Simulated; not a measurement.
Crystal: LaNi2B2C.

```
CELL_PARAMETERS angstrom
-1.88920 1.88920 4.90920
1.88920 -1.88920 4.90920
1.88920 1.88920 -4.90920
ATOMIC_POSITIONS crystal
La 0.00000 0.00000 0.00000
Ni 0.25000 0.75000 0.50000
Ni 0.75000 0.25000 0.50000
C 0.50000 0.50000 0.00000
B 0.65187 0.65187 0.00000
B 0.34813 0.34813 0.00000
```

The cell comes from a database or a generator and needn't be the stable form of this composition.

- Program: an electronic-structure code
- Task: single point
- Functional: PBE
- Potentials or basis: built-in PAW
- Cutoff: 420 eV (not typed: the program's choice for these potentials)
- k mesh: 10 × 10 × 10
- Occupations: fermi-dirac, width 0.05 eV
- Spin: collinear spin, ferromagnetic start
- Starting moments: [0.0, 1.0, 1.0, 0.0, 0.0, 0.0] μB

On this cell: pressure 1.3 GPa; largest force 0.041 eV/Å; net moment 0.00 μB per cell; band gap on the k mesh none (metal or under the smearing width).

The same run follows on a disturbed copy (atoms moved at random, drawn with an rms of 0.05 Å):

```
CELL_PARAMETERS angstrom
-1.88920 1.88920 4.90920
1.88920 -1.88920 4.90920
1.88920 1.88920 -4.90920
ATOMIC_POSITIONS crystal
La 0.00613 0.01796 0.02163
Ni 0.26778 0.74664 0.51191
Ni 0.74049 0.25116 0.49594
C 0.51166 0.49727 0.01870
B 0.65530 0.66907 0.01108
B 0.33802 0.34306 0.98063
```

What changes?

The energy (extrapolated to zero smearing) moves by +35.3 meV/atom; pressure 2.0 GPa; largest force 3.377 eV/Å; net moment 0.00 μB per cell; band gap on the k mesh none (metal or under the smearing width).

Forces on the atoms (eV/Å):
```
La  -0.452  0.076  0.010
Ni   0.181 -0.646 -0.050
Ni   0.081  0.291  0.195
C    0.307 -0.337  3.346
B   -0.331  0.387 -1.699
B    0.214  0.229 -1.802
```

Stress tensor (GPa, compression positive):
```
 2.02 -0.12  0.39
-0.12  2.07  0.26
 0.39  0.26  1.87
```

Caveats: the starting moments weren't kept.

Of two timed runs behind this (PBE single point; inputs of 6 atoms), the shorter needed 12 s of wall time and the longer 1.8 min, on 2 threads of Intel Xeon Platinum 8581C (Emerald Rapids). Launch command: `dft run input.yaml --threads 2 --pin off --max-ram 5120MiB --backend cpu --events-out ev --progress --plain --runs-dir out`. The hosts were shared with other jobs. The program was a development build.
